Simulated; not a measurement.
A plane-wave DFT run (scalar-relativistic PAW potentials unless the input names others): input and command.

```yaml
crystal:
  lattice:
    - [-1.7633089349, 1.7633089349, 4.2599133305]
    - [1.7633089349, -1.7633089349, 4.2599133305]
    - [1.7633089349, 1.7633089349, -4.2599133305]
  atoms:
    - { symbol: Si, position: [0.0, 0.0, 0.0] }
    - { symbol: Si, position: [0.75, 0.25, 0.5] }
    - { symbol: O, position: [0.9578394933, 0.4578394933, 0.5] }
    - { symbol: O, position: [0.2078394933, 0.2078394933, 0.0] }
    - { symbol: O, position: [0.5421605067, 0.0421605067, 0.5] }
    - { symbol: O, position: [0.7921605067, 0.7921605067, 0.0] }
basis:
  ecutwfc: 420
kpoints:
  mp_grid: { grid: [10, 10, 10] }
hamiltonian:
  xc: pbe
scf:
  occupations: { method: gaussian, width: 0.02 }
  max_iter: 75
output:
  forces: true
  eigenvalues: true
  stress: true
magnetization:
  spin_polarized: true
  initial_magnetization: 15
```

```bash
dft run input.yaml --threads 1 --pin off --max-ram 2560MiB --backend cpu --events-out ev --progress --plain --runs-dir out
```

Abridged log:
```
Pseudopotentials: kind: paw
Pseudopotential: Si, paw, valence charge 4, recommended cutoff 420 eV (normal)
Pseudopotential: O, paw, valence charge 6, recommended cutoff 420 eV (normal)
Functional definition: PBE
Crystal: 6 atoms, lattice volume = 52.981 Å³
Basis set: ecut = 420 eV, 1055 PW (Γ), exchange–correlation on 72×72×72 points (8 copies of the dense FFT grid, shifted against one another)
Bands: 30, of which v1, the nominal top of the filled ones, is band 16 counted from 1 (15 counted from 0)
Symmetry: 16 space group operations
Space group: I41/amd (ITA 141), of the structure as read, at distance tolerance 3.8e-5 Å
Magnetic group: BNS 141.551 (UNI 1211), of the structure as read, at distance tolerance 3.8e-5 Å
k-points: 102 of 1000
Initial density: superposition of atomic densities (chi_scale 0.1, normalization cell, long waves kept (reshape's long-wave potential 0.00 eV rms))
Starting moments: Σ|m| = 15 μB on 6 of 6 sites
Initial wavefunctions: pseudopotential atomic-orbital guess
Functional: x = pbe(κ = 0.804, μ = 0.21951497), c = pbe(β = 0.06672455)
SCF iter   1: F=—  HF=-3456.655556 eV  |F-HF|=—  |Δ(HF+E_count)|=         —  Δρ=7.44e-2 (↑7.44e-2 ↓6.06e-2) dr2=4.92e0  dr2_m=1.02e0  M=15.000 μB ∫|m|=15.000 μB  β_m=1.00  ethr=3.10e-3  ⟨swp⟩=7.4  Hψ=32490  notcnv=0
spin=Collinear: Kerker preconditioning applied to the charge; magnetization (m = ρ↑ − ρ↓) channel mixes plain (no charge-response kernel on spin).
SCF iter   2: F=—  HF=-3537.864949 eV  |F-HF|=—  |Δ(HF+E_count)|=         —  Δρ=2.92e-1 (↑1.79e-1 ↓2.92e-1) dr2=1.28e1  dr2_m=2.50e1  M=0.000 μB ∫|m|=0.905 μB  β_m=0.30  ethr=3.10e-3  ⟨swp⟩=2.5  Hψ=13544  notcnv=0  defer=487
Mixer restart at iter 2: flushing history
SCF iter   3: F=—  HF=-3540.555908 eV  |F-HF|=—  |Δ(HF+E_count)|=    2.69e0  Δρ=1.76e-1 (↑1.57e-1 ↓1.76e-1) dr2=1.30e0  dr2_m=1.30e1  M=0.000 μB ∫|m|=0.626 μB  β_m=0.30  ethr=3.10e-3  ⟨swp⟩=3.2  Hψ=13558  notcnv=0  defer=490
SCF iter   4: F=—  HF=-3543.541039 eV  |F-HF|=—  |Δ(HF+E_count)|=    2.99e0  Δρ=1.24e-1 (↑1.24e-1 ↓1.14e-1) dr2=2.14e-1  dr2_m=6.71e0  M=0.000 μB ∫|m|=0.455 μB  β_m=0.30  ethr=3.10e-3  ⟨swp⟩=2.5  Hψ=11446  notcnv=0  defer=640
SCF iter   5: F=—  HF=-3545.183134 eV  |F-HF|=—  |Δ(HF+E_count)|=    1.64e0  Δρ=8.41e-2 (↑8.20e-2 ↓8.41e-2) dr2=6.02e-3  dr2_m=3.35e0  M=0.000 μB ∫|m|=0.356 μB  β_m=0.30  ethr=6.68e-4  ⟨swp⟩=2.7  Hψ=10654  notcnv=0  defer=640
SCF iter   6: F=—  HF=-3545.960852 eV  |F-HF|=—  |Δ(HF+E_count)|=   7.78e-1  Δρ=5.97e-2 (↑5.95e-2 ↓5.97e-2) dr2=8.38e-4  dr2_m=1.73e0  M=0.000 μB ∫|m|=0.272 μB  β_m=0.30  ethr=1.88e-5  ⟨swp⟩=2.9  Hψ=12253  notcnv=0  defer=640
SCF iter   7: F=—  HF=-3546.350388 eV  |F-HF|=—  |Δ(HF+E_count)|=   3.90e-1  Δρ=4.29e-2 (↑4.29e-2 ↓4.28e-2) dr2=4.57e-5  dr2_m=8.92e-1  M=0.000 μB ∫|m|=0.210 μB  β_m=0.30  ethr=2.62e-6  ⟨swp⟩=3.3  Hψ=13057  notcnv=0  defer=640
SCF iter   8: F=—  HF=-3546.546150 eV  |F-HF|=—  |Δ(HF+E_count)|=   1.96e-1  Δρ=3.10e-2 (↑3.08e-2 ↓3.10e-2) dr2=1.82e-5  dr2_m=4.63e-1  M=0.000 μB ∫|m|=0.162 μB  β_m=0.30  ethr=1.43e-7  ⟨swp⟩=3.0  Hψ=14767  notcnv=0  defer=640
Mixer restart at iter 8: flushing history
spin-set hold released at iteration 8 (site moments contracting): the magnetisation degrees of freedom join the quasi-Newton model from the next iteration; the mixer history was flushed
SCF iter   9: F=—  HF=-3546.645059 eV  |F-HF|=—  |Δ(HF+E_count)|=   9.89e-2  Δρ=2.24e-2 (↑2.22e-2 ↓2.24e-2) dr2=9.32e-6  dr2_m=2.42e-1  M=0.000 μB ∫|m|=0.125 μB  β_m=0.65  ethr=5.68e-8  ⟨swp⟩=3.0  Hψ=14224  notcnv=0  defer=640
SCF iter  10: F=—  HF=-3546.747933 eV  |F-HF|=—  |Δ(HF+E_count)|=   1.03e-1  Δρ=7.91e-4 (↑7.47e-4 ↓7.91e-4) dr2=2.08e-6  dr2_m=2.87e-4  M=0.000 μB ∫|m|=0.017 μB  β_m=0.82  ethr=2.91e-8  ⟨swp⟩=4.8  Hψ=20640  notcnv=0  defer=640
SCF iter  11: F=—  HF=-3546.748269 eV  |F-HF|=—  |Δ(HF+E_count)|=   3.36e-4  Δρ=3.04e-4 (↑3.04e-4 ↓2.23e-4) dr2=2.87e-6  dr2_m=3.36e-5  M=0.000 μB ∫|m|=0.006 μB  β_m=0.91  ethr=6.51e-9  ⟨swp⟩=3.2  Hψ=12281  notcnv=0  defer=640
SCF iter  12: F=—  HF=-3546.747736 eV  |F-HF|=—  |Δ(HF+E_count)|=   5.33e-4  Δρ=1.27e-4 (↑8.83e-5 ↓1.27e-4) dr2=1.66e-5  dr2_m=2.49e-7  M=0.000 μB ∫|m|=0.001 μB  β_m=0.67  ethr=6.51e-9  ⟨swp⟩=2.5  Hψ=9961  notcnv=0  defer=640
SCF iter  13: F=—  HF=-3546.747730 eV  |F-HF|=—  |Δ(HF+E_count)|=   5.43e-6  Δρ=1.85e-5 (↑1.85e-5 ↓1.73e-5) dr2=6.44e-9  dr2_m=1.53e-7  M=0.000 μB ∫|m|=0.000 μB  β_m=0.83  ethr=6.51e-9  ⟨swp⟩=2.0  Hψ=8727  notcnv=0  defer=640
SCF iter  14: F=—  HF=-3546.747731 eV  |F-HF|=—  |Δ(HF+E_count)|=   3.64e-7  Δρ=1.79e-6 (↑1.48e-6 ↓1.79e-6) dr2=2.98e-9  dr2_m=5.33e-10  M=0.000 μB ∫|m|=0.000 μB  β_m=0.76  ethr=2.01e-11  ⟨swp⟩=10.4  Hψ=28483  notcnv=0
SCF iter  15: F=—  HF=-3546.747731 eV  |F-HF|=—  |Δ(HF+E_count)|=   1.13e-9  Δρ=4.82e-7 (↑3.19e-7 ↓4.82e-7) dr2=6.57e-11  dr2_m=4.59e-11  M=0.000 μB ∫|m|=0.000 μB  β_m=0.82  ethr=9.30e-12  ⟨swp⟩=2.7  Hψ=11203  notcnv=0
SCF iter  16: F=-3546.747731 eV  HF=-3546.747731 eV  |F-HF|=4.09e-12  |Δ(HF+E_count)|=  9.60e-11  Δρ=9.62e-8 (↑8.39e-8 ↓9.62e-8) dr2=3.45e-12  dr2_m=2.66e-12  M=0.000 μB ∫|m|=0.000 μB  ethr=1.00e-12  ⟨swp⟩=2.0  Hψ=10199  notcnv=0
SCF 1 converged in 16 iterations: F = -3546.747731 eV  dr2 = 3.45e-12
WARN: the starting moments were not kept: the SCF closed with an absolute magnetisation of 1.1e-6 μB, where they sum to 15 μB in size (6 sites). That is at most 0.1 of that sum. Measured as dr2_m measures the in/out step, that magnetisation stands 1.9e-13 eV from none, at or under the dr2_threshold of 1.0e-7 eV: it is no larger than a step whose dr2_m would equal this threshold. The system may hold no moment; this SCF shows only that its start led to no more than that. To try another start: raise the starting moments (crystal.atoms[].spin, magnetization.per_species, magnetization.initial_magne ...
SCF converged after 16 iterations
Magnetization: 0.0000 μB (16.0000 up, 16.0000 down)
Absolute magnetization: 0.0000 μB (∫|ρ↑−ρ↓|, with the PAW one-centre terms)
Spin contamination: 0.0000 ħ² per cell (⟨S²⟩ above its minimum at these occupations)
Per-site moments (μB) at R_I (Å): [(-5.75674549e-9, 0.73043703), (-5.75674552e-9, 0.73043703), (-3.69812197e-8, 0.73043703), (-3.69812197e-8, 0.73043703), (-3.69812196e-8, 0.73043703), (-3.69812196e-8, 0.73043703)]
Free energy (F): -3546.747731 eV
Harris-Foulkes:  -3546.747731 eV  (|F-HF|=4.09e-12)
Internal energy: -3546.747731 eV  (E = F + TS)
E sigma→0 (E₀):  -3546.747731 eV
Fermi energy:    10.649330 eV
--- Forces (eV/Å), atoms counted from 1 ---
  atom   1  Si     0.00000000     0.00000000     0.00000000
  atom   2  Si     0.00000000     0.00000000     0.00000000
  atom   3  O      0.00000000     0.00000000    -0.00092604
  atom   4  O      0.00000000     0.00000000    -0.00092604
  atom   5  O      0.00000000     0.00000000     0.00092604
  atom   6  O      0.00000000     0.00000000     0.00092604
--- Stress (GPa, compression-positive) ---
        0.071611       0.000000       0.000000
        0.000000       0.071611       0.000000
        0.000000       0.000000      -0.004441
  P = ⅓ Tr σ = 0.0463 GPa (0.463 kbar)
```

Apart from outputs, empty bands and the relaxation, which only the reference makes, the input differs from a reference run on usual settings in magnetization: not typed → {"spin_polarized": true, "initial_magnetization": 15}; scf.max_iter: not typed → 75. The reference, at the same geometry, ended its own course with pressure 0.05 GPa, largest force 0.001 eV/Å, gap on the mesh 5.80 eV. This run converged in 16 SCF iterations with an energy at zero smearing within 0.01 meV/atom of the reference's, pressure 0.05 GPa, largest force 0.001 eV/Å, gap on the mesh 5.80 eV.

It took 34 s on 1 thread of Arm Neoverse V2 (shared host), peak memory 0.49 GiB.